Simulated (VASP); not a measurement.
# KNbO3 (Pm-3m) in VASP: settings compared

One crystal, KNbO3, is run at these levels: BLYP, AM05, PW91; tasks: relaxation of cell and atoms.

Everything below comes from runs of VASP 6.6.1. Logs are shortened: lines on timing, memory, paths and dates and some standing lists are left out, and cuts for length are marked.

## Step 1: The crystal as given

The structure is cubic, space group Pm-3m (No. 221). Conventional cell: a = 4.029 Å, b = 4.029 Å, c = 4.029 Å, α = 90.00°, β = 90.00°, γ = 90.00°. Around Nb (site symmetry m-3m) lie 6 O at 2.01 Å. K (site symmetry m-3m) is surrounded by 12 O at 2.85 Å. O (site symmetry 4/mmm) has 2 Nb at 2.01 Å as nearest neighbours.

Measurements of this composition are mostly on another form, of space group No. 38.

## Step 2: Relaxation of cell and atoms, BLYP

The input, INCAR:

```
AGGAC = 1.0
AGGAX = 1.0
ALDAC = 0.0
ALDAX = 1.0
ALGO = Normal
EDIFF = 1E-7
EDIFFG = -0.005
ENCUT = 600
GGA = B5
IBRION = 2
ISIF = 3
ISMEAR = -1
LASPH = True
LCHARG = False
LREAL = False
LWAVE = False
NELM = 100
NSW = 40
PREC = Accurate
SIGMA = 0.05
```

The input, KPOINTS:

```
k-points
0
Gamma
  5 5 5
```

The input, POSCAR:

```
KNbO3
1.0
    4.0291827800      0.0000000000      0.0000000000
    0.0000000000      4.0291827800      0.0000000000
    0.0000000000      0.0000000000      4.0291827800
Nb K O
1 1 3
Direct
    0.5000000000      0.5000000000      0.5000000000
    0.0000000000      0.0000000000      0.0000000000
    0.5000000000      0.5000000000      0.0000000000
    0.5000000000      0.0000000000      0.5000000000
    0.0000000000      0.5000000000      0.5000000000
```

Potentials or basis: VASP PAW PBE potentials, release 64 (Nb_sv, K_sv, O).

Started as:

```
$ cat potpaw_PBE.64/Nb_sv/POTCAR potpaw_PBE.64/K_sv/POTCAR potpaw_PBE.64/O/POTCAR > POTCAR
$ mpirun -np 1 vasp_std > vasp.out
```

OUTCAR:

```text
EDIFF = 1E-7
   EDIFFG = -0.005
   ENCUT = 600
   GGA = B5
   IBRION = 2
   ISIF = 3
   ISMEAR = -1
   LASPH = True
   LREAL = False
   NELM = 100
   NSW = 40
   PREC = Accurate

 ion  position               nearest neighbor table
   1  0.500  0.500  0.500-   3 2.01   4 2.01   5 2.01   3 2.01   4 2.01   5 2.01
   2  0.000  0.000  0.000-   3 2.85   4 2.85   5 2.85   4 2.85   5 2.85   3 2.85   5 2.85   5 2.85
                             3 2.85   4 2.85   4 2.85   3 2.85
   3  0.500  0.500  0.000-   1 2.01   1 2.01   2 2.85   2 2.85   2 2.85   2 2.85
   4  0.500  0.000  0.500-   1 2.01   1 2.01   2 2.85   2 2.85   2 2.85   2 2.85
   5  0.000  0.500  0.500-   1 2.01   1 2.01   2 2.85   2 2.85   2 2.85   2 2.85

  LATTYP: Found a simple cubic cell.
 ALAT       =     4.0291827800

  Lattice vectors:

 A1 = (   4.0291827800,   0.0000000000,   0.0000000000)
 A2 = (   0.0000000000,   4.0291827800,   0.0000000000)
 A3 = (   0.0000000000,   0.0000000000,   4.0291827800)

Analysis of symmetry for initial positions (statically):
=====================================================================
 Subroutine PRICEL returns:
 Original cell was already a primitive cell.

 Routine SETGRP: Setting up the symmetry group for a
 simple cubic supercell.

 Subroutine GETGRP returns: Found 48 space group operations
 (whereof 48 operations were pure point group operations)
 out of a pool of 48 trial point group operations.

The static configuration has the point symmetry O_h .

Analysis of symmetry for dynamics (positions and initial velocities):
=====================================================================
 Subroutine PRICEL returns:
 Original cell was already a primitive cell.

 Routine SETGRP: Setting up the symmetry group for a
 simple cubic supercell.

 Subroutine GETGRP returns: Found 48 space group operations
 (whereof 48 operations were pure point group operations)
 out of a pool of 48 trial point group operations.

The dynamic configuration has the point symmetry O_h .

 Subroutine INISYM returns: Found 48 space group operations
 (whereof 48 operations are pure point group operations),
 and found     1 'primitive' translations

----------------------------------------------------------------------------------------

                                     Primitive cell

  volume of cell :      65.4110

  direct lattice vectors                    reciprocal lattice vectors
     4.029182780  0.000000000  0.000000000     0.248189287  0.000000000  0.000000000
     0.000000000  4.029182780  0.000000000     0.000000000  0.248189287  0.000000000
     0.000000000  0.000000000  4.029182780     0.000000000  0.000000000  0.248189287

  length of vectors
     4.029182780  4.029182780  4.029182780     0.248189287  0.248189287  0.248189287

  position of ions in fractional coordinates (direct lattice)
     0.500000000  0.500000000  0.500000000
     0.000000000  0.000000000  0.000000000
     0.500000000  0.500000000  0.000000000
     0.500000000  0.000000000  0.500000000
     0.000000000  0.500000000  0.500000000

  ion indices of the primitive-cell ions
   primitive index   ion index
                 1           1
                 2           2
                 3           3
                 4           4
                 5           5

----------------------------------------------------------------------------------------

 KPOINTS: k-points

Automatic generation of k-mesh.
 Grid dimensions read from file:
 generate k-points for:    5    5    5

 Generating k-lattice:

  Cartesian coordinates                     Fractional coordinates (reciprocal lattice)
     0.049637857  0.000000000  0.000000000     0.200000000  0.000000000  0.000000000
     0.000000000  0.049637857  0.000000000     0.000000000  0.200000000  0.000000000
     0.000000000  0.000000000  0.049637857     0.000000000  0.000000000  0.200000000

  Length of vectors
     0.049637857  0.049637857  0.049637857

  Shift w.r.t. Gamma in fractional coordinates (k-lattice)
     0.000000000  0.000000000  0.000000000

 Subroutine IBZKPT returns following result:
 ===========================================

 Found     10 irreducible k-points:

 Following reciprocal coordinates:
            Coordinates               Weight
  0.000000  0.000000  0.000000      1.000000
  0.200000  0.000000  0.000000      6.000000
  0.400000  0.000000  0.000000      6.000000
  0.200000  0.200000  0.000000     12.000000
  0.400000  0.200000  0.000000     24.000000
  0.400000  0.400000  0.000000     12.000000
  0.200000  0.200000  0.200000      8.000000
  0.400000  0.200000  0.200000     24.000000
  0.400000  0.400000  0.200000     24.000000
  0.400000  0.400000  0.400000      8.000000
   k-points           NKPTS =     10   k-points in BZ     NKDIM =     10   number of bands    NBANDS=     24
   number of dos      NEDOS =    301   number of ions     NIONS =      5
   total plane-waves  NPLWV =  32768
   dimension x,y,z NGX =    32 NGY =   32 NGZ =   32
   dimension x,y,z NGXF=    64 NGYF=   64 NGZF=   64
   ions per type =               1   1   3
   NGX,Y,Z   is equivalent  to a cutoff of  13.20, 13.20, 13.20 a.u.
   NGXF,Y,Z  is equivalent  to a cutoff of  26.41, 26.41, 26.41 a.u.
 SYSTEM =  unknown system
   PREC   = accura    normal or accurate (medium, high low for compatibility)
   ISTART =      0    job   : 0-new  1-cont  2-samecut
   ICHARG =      2    charge: 1-file 2-atom 10-const
   ISPIN  =      1    spin polarized calculation?
   LNONCOLLINEAR =      F non collinear calculations
   LSORBIT =      F    spin-orbit coupling
   LASPH  =      T    aspherical Exc in radial PAW
   ENCUT  =  600.0 eV  44.10 Ry    6.64 a.u.   8.05  8.05  8.05*2*pi/ulx,y,z
   NELM   =    100;   NELMIN=  2; NELMDL= -5     # of ELM steps
   EDIFF  = 0.1E-06   stopping-criterion for ELM
   LREAL  =      F    real-space projection
   EDIFFG = -.5E-02   stopping-criterion for IOM
   NSW    =     40    number of steps for IOM
   IBRION =      2    ionic relax: 0-MD 1-quasi-New 2-CG
   NFREE  =      1    steps in history (QN), initial steepest desc. (CG)
   ISIF   =      3    stress and relaxation
   ISYM   =      2    0-nonsym 1-usesym 2-fastsym
   POTIM  = 0.5000    time-step for ionic-motion
   TEBEG  =    0.0;   TEEND  =   0.0 temperature during run
   PSTRESS=    0.0 pullay stress
   NELECT =      40.0000    total number of electrons
   NUPDOWN=      -1.0000    fix difference up-down
   EMIN   =  10.00;   EMAX   =-10.00  energy-range for DOS
   EFERMI =   0.00;   METHOD = LEGACY
   ISMEAR =    -1;   SIGMA  =   0.05  broadening in eV -4-tet -1-fermi 0-gaus
   EFERMI_NEDOS =   21; number of points for ismear=-14 and -15
   IALGO  =     38    algorithm
   IMIX   =      4    mixing-type and parameters
     AMIX     =   0.40;   BMIX     =  1.00
     AMIX_MAG =   1.60;   BMIX_MAG =  1.00
  volume/ion in A,a.u.               =      13.08        88.28
  Fermi-wavevector in a.u.,A,eV,Ry     =   1.389562  2.625891 26.271244  1.930882
  Thomas-Fermi vector in A             =   2.513581
   LORBIT       =      0    0 simple, 1 ext, 2 COOP (PROOUT), +10 PAW based schemes
   GGA     = B5    functional components
   LHFCALC =     F    Hartree Fock is set to
   AEXX    =    0.0000 exact exchange contribution
   IVDW    =     0    specifies the selected vdW correction
   LEPSILON=     F    determine dielectric tensor
   LRPA    =     F    only Hartree local field effects (RPA)
 conjugate gradient relaxation of ions
 non-spin polarized calculation
  energy-cutoff  :      600.00
  volume of cell :       65.41
 maximum number of plane-waves:      2203
   NGX = 17   NGY = 17   NGZ = 17

--------------------------------------- Ionic step        1  -------------------------------------------

 number of electron      40.0000011 magnetization

 Free energy of the ion-electron system (eV)
  ---------------------------------------------------
  ext. energy  EPLUGINS =         0.00000000
  ---------------------------------------------------
  free energy    TOTEN  =       -37.15476305 eV

  energy without entropy =      -37.15476303  energy(sigma->0) =      -37.15476304

------------------------ aborting loop because EDIFF is reached ----------------------------------------

  FORCE on cell =-STRESS in cart. coord.  units (eV):
  Direction    XX          YY          ZZ          XY          YZ          ZX
  --------------------------------------------------------------------------------------
  -------------------------------------------------------------------------------------
  Total        1.7447589      1.7447589      1.7447589     -0.0000000      0.0000000     -0.0000000
  in kB       42.7361219     42.7361219     42.7361219     -0.0000000      0.0000000     -0.0000000
  external PRESSURE =      42.7361219 kB  Pullay stress =       0.0000000 kB
[... 63 lines left out ...]
  energy  without entropy=      -37.1543130337  energy(sigma->0) =      -37.15431307

--------------------------------------- Ionic step        3  -------------------------------------------

 number of electron      40.0000018 magnetization

 Free energy of the ion-electron system (eV)
  ---------------------------------------------------
  ext. energy  EPLUGINS =         0.00000000
  ---------------------------------------------------
  free energy    TOTEN  =       -37.17611434 eV

  energy without entropy =      -37.17611430  energy(sigma->0) =      -37.17611432

 E-fermi :   3.9738     XC(G=0): -10.1425

 val. band max:        3.1433684214   @ k =   0.4000   0.4000   0.4000
 cond. band min:       4.7428514979   @ k =   0.0000   0.0000   0.0000
 fundamental gap:      1.5994830766
 Fermi energy:         3.9737603841

 k-point     1 :       0.0000    0.0000    0.0000
  band No.  band energies     occupation
      1     -51.8053      2.00000
      2     -27.8935      2.00000
      3     -27.8935      2.00000
      4     -27.8935      2.00000
      5     -24.1308      2.00000
      6     -13.6902      2.00000
[... 291 lines left out ...]
  FREE ENERGIE OF THE ION-ELECTRON SYSTEM (eV)
  ---------------------------------------------------
  free  energy   TOTEN  =       -37.1761143371 eV

  energy  without entropy=      -37.1761142952  energy(sigma->0) =      -37.17611432

 reached required accuracy - stopping structural energy minimisation
```

Wall time 74 s (1 thread of Intel Xeon Platinum 8488C (Sapphire Rapids), shared host); peak memory 0.19 GiB.

What came out:

```yaml
Free_energy: -37.1761 eV
Relaxed_volume: 13.41 Å³/atom
Relaxed_cell: a = 4.063 Å, b = 4.063 Å, c = 4.063 Å, α = 90.00°, β = 90.00°, γ = 90.00°
Space_group_after_relaxing_to_0.05_Å: Pm-3m (No. 221)
Energy_gained_by_relaxing: 4.3 meV/atom
Ionic_steps: 3
Pressure_after_relaxing: 0.0 GPa
Band_gap_on_the_k_mesh: 1.60 eV, indirect (least direct gap 2.15 eV)
```

The path:
```
step  energy change (eV)  largest force (eV/Å)  pressure (GPa)  volume (Å³)
   1              0.0000                0.0000            4.27        65.41
   2              0.0004                0.0000           -3.96        68.77
   3             -0.0214                0.0000           -0.04        67.05
```

Final structure:
```yaml
crystal:
  lattice:
    - [4.06262, 0.00000, 0.00000]
    - [0.00000, 4.06262, 0.00000]
    - [0.00000, 0.00000, 4.06262]
  atoms:
    - { symbol: Nb, position: [0.50000, 0.50000, 0.50000] }
    - { symbol: K, position: [0.00000, 0.00000, 0.00000] }
    - { symbol: O, position: [0.50000, 0.50000, 0.00000] }
    - { symbol: O, position: [0.50000, 0.00000, 0.50000] }
    - { symbol: O, position: [0.00000, 0.50000, 0.50000] }
```

Caveat: the PAW data sets were made with another functional, which shifts forces and pressure a little; an odd mesh through Γ misses points on the zone boundary, where band edges often lie.

## Step 3: Relaxation of cell and atoms, AM05

INCAR: that of step 2 with these lines changed.

```diff
@@ -1,5 +1 @@
-AGGAC = 1.0
-AGGAX = 1.0
-ALDAC = 0.0
-ALDAX = 1.0
 ALGO = Normal
@@ -8,3 +4,3 @@
 ENCUT = 600
-GGA = B5
+GGA = AM
 IBRION = 2
```

KPOINTS is that of step 2.

POSCAR is that of step 2.

Potentials or basis: VASP PAW PBE potentials, release 64 (Nb_sv, K_sv, O).

Started as:

```
$ cat potpaw_PBE.64/Nb_sv/POTCAR potpaw_PBE.64/K_sv/POTCAR potpaw_PBE.64/O/POTCAR > POTCAR
$ mpirun -np 1 vasp_std > vasp.out
```

Run time: 48 s. Hardware: 1 thread of Intel Xeon Platinum 8488C (Sapphire Rapids), shared host; peak memory 0.19 GiB.

The run converged. Its results:

| Quantity | Value |
| --- | --- |
| Free energy | -39.6257 eV |
| Relaxed volume | 12.70 Å³/atom |
| Relaxed cell | a = 3.990 Å, b = 3.990 Å, c = 3.990 Å, α = 90.00°, β = 90.00°, γ = 90.00° |
| Space group after relaxing (to 0.05 Å) | Pm-3m (No. 221) |
| Energy gained by relaxing | 6.4 meV/atom |
| Ionic steps | 3 |
| Pressure after relaxing | 0.0 GPa |
| Band gap on the k mesh | 1.62 eV, indirect (least direct gap 2.16 eV) |

Step by step:
```
step  energy change (eV)  largest force (eV/Å)  pressure (GPa)  volume (Å³)
   1              0.0000                0.0000           -5.19        65.41
   2              0.0072                0.0000            6.43        61.48
   3             -0.0319                0.0000           -0.03        63.50
```

Final structure:
```xyz
5
Lattice="3.9896 0.0000 0.0000 0.0000 3.9896 0.0000 0.0000 0.0000 3.9896" Properties=species:S:1:pos:R:3 pbc="T T T"
Nb    1.9948    1.9948    1.9948
K     0.0000    0.0000    0.0000
O     1.9948    1.9948    0.0000
O     1.9948    0.0000    1.9948
O     0.0000    1.9948    1.9948
```

Levels at points of the mesh, in eV from the valence-band top:
| k point | band 17 | band 18 | band 19 | band 20 | band 21 | band 22 | band 23 | band 24 |
| --- | --- | --- | --- | --- | --- | --- | --- | --- |
| (0.00, 0.00, 0.00) | -0.97 | -0.54 | -0.54 | -0.54 | 1.62 | 1.62 | 1.62 | 5.58 |

Caveat: the PAW data sets were made with another functional, which shifts forces and pressure a little; an odd mesh through Γ misses points on the zone boundary, where band edges often lie.

## Step 4: Relaxation of cell and atoms, PW91

INCAR: that of step 3 with these lines changed.

```diff
@@ -4,3 +4,3 @@
 ENCUT = 600
-GGA = AM
+GGA = 91
 IBRION = 2
```

KPOINTS is that of step 3.

POSCAR is that of step 3.

Started as:

```
$ cat potpaw_PBE.64/Nb_sv/POTCAR potpaw_PBE.64/K_sv/POTCAR potpaw_PBE.64/O/POTCAR > POTCAR
$ mpirun -np 1 vasp_std > vasp.out
```

Run time: 34 s. Hardware: 1 thread of Intel Xeon Platinum 8488C (Sapphire Rapids), shared host; peak memory 0.19 GiB.

It converged, with:

```
Free energy                            : -39.0804 eV
Relaxed volume                         : 13.03 Å³/atom
Relaxed cell                           : a = 4.023 Å, b = 4.023 Å, c = 4.023 Å, α = 90.00°, β = 90.00°, γ = 90.00°
Space group after relaxing (to 0.05 Å) : Pm-3m (No. 221)
Energy gained by relaxing              : 0.1 meV/atom
Ionic steps                            : 3
Pressure after relaxing                : 0.0 GPa
Band gap on the k mesh                 : 1.62 eV, indirect (least direct gap 2.17 eV)
```

The path:
```tsv
step	energy change (eV)	largest force (eV/Å)	pressure (GPa)	volume (Å³)
1	0.0000	0.0000	-0.75	65.41
2	0.0001	0.0000	0.82	64.84
3	-0.0006	0.0000	0.00	65.13
```

Final structure:
```
Nb K O
1.0
     4.02347    0.00000    0.00000
     0.00000    4.02347    0.00000
     0.00000    0.00000    4.02347
Nb K O
1 1 3
Direct
  0.50000 0.50000 0.50000
  0.00000 0.00000 0.00000
  0.50000 0.50000 0.00000
  0.50000 0.00000 0.50000
  0.00000 0.50000 0.50000
```

Levels at points of the mesh, in eV from the valence-band top:
```tsv
k point	band 17	band 18	band 19	band 20	band 21	band 22	band 23	band 24
(0.00, 0.00, 0.00)	-0.93	-0.55	-0.55	-0.55	1.62	1.62	1.62	5.31
```

Caveat: the PAW data sets were made with another functional, which shifts forces and pressure a little; an odd mesh through Γ misses points on the zone boundary, where band edges often lie.

## Step 5: For comparison

An earlier run on the cell as given: functional PBE; potentials or basis VASP PAW PBE potentials, release 64 (Nb_sv, K_sv, O); cutoff 520 eV; k mesh 7 × 7 × 7; occupations fermi-dirac, width 0.05 eV; no spin polarisation.

- Pressure: -0.5 GPa
- Band gap on the k mesh: 1.56 eV, indirect (least direct gap 2.17 eV)

## Step 6: The runs side by side

```tsv
task	level	cell	k mesh	cutoff (eV)	gap on the mesh (eV)	pressure (GPa)	relaxed volume (Å³/atom)
relaxation of cell and atoms	BLYP	relaxed	5 × 5 × 5	600	1.60	0.0	13.41
relaxation of cell and atoms	AM05	relaxed	5 × 5 × 5	600	1.62	0.0	12.70
relaxation of cell and atoms	PW91	relaxed	5 × 5 × 5	600	1.62	0.0	13.03
single point	PBE	as given	7 × 7 × 7	520	1.56	-0.5	-
```

Alike in all rows: potentials or basis VASP PAW PBE potentials, release 64 (Nb_sv, K_sv, O); no spin polarisation; smearing fermi-dirac 0.05 eV.

Caveats: an odd mesh through Γ misses points on the zone boundary, where band edges often lie; the PAW data sets were made with another functional, which shifts forces and pressure a little (some runs).

Total energies depend on the potentials used, so only differences within one code and one set of settings carry meaning.
